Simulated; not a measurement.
Space group Pm-3m (No. 221). a = 4.048 Å, b = 4.048 Å, c = 4.048 Å, α = 90.00°, β = 90.00°, γ = 90.00°
```csv
atom,site,symmetry,x,y,z
Cu,1a,m-3m,0.0000,0.0000,0.0000
Au,3c,4/mm.m,0.0000,0.5000,0.5000
```

Equation of state of this CuAu3 structure (not necessarily the ground state), with shape and atoms relaxed at each volume where symmetry leaves them free. It has no gap at any of these volumes. All numbers below come from DFT PBE, scalar-relativistic, plane waves, PAW.

Plane waves to 420 eV, a k mesh through Γ of 10×10×10 on the computed 4-atom cell and Gaussian smearing (0.10 eV); no spin polarisation.

```tsv
V (Å³/atom)	E − E(largest V) (meV/atom)	P (GPa)
14.594	77.80	25.28
15.091	12.90	16.93
15.589	-28.66	10.13
16.086	-51.31	4.57
16.584	-58.30	-0.02
17.081	-52.28	-3.80
17.579	-35.57	-6.89
18.242	0.00	-10.14
```

Q: Fit a third-order Birch–Murnaghan equation to E(V).

A: V0 = 16.59 Å³/atom, B0 = 138 GPa, B0' = 5.5.

Spin-orbit coupling is left out, which matters for the bands of heavy elements.

Wall-clock times with 4 atoms in the input, where recorded: PBE single point (7 runs), 6.1 to 8.5 s each on one thread (processor not recorded); PBE cell relaxation, 25 s on 2 threads of Arm Neoverse V2. This isn't a like-for-like benchmark. Some hosts were shared with other jobs. The program was a development build.
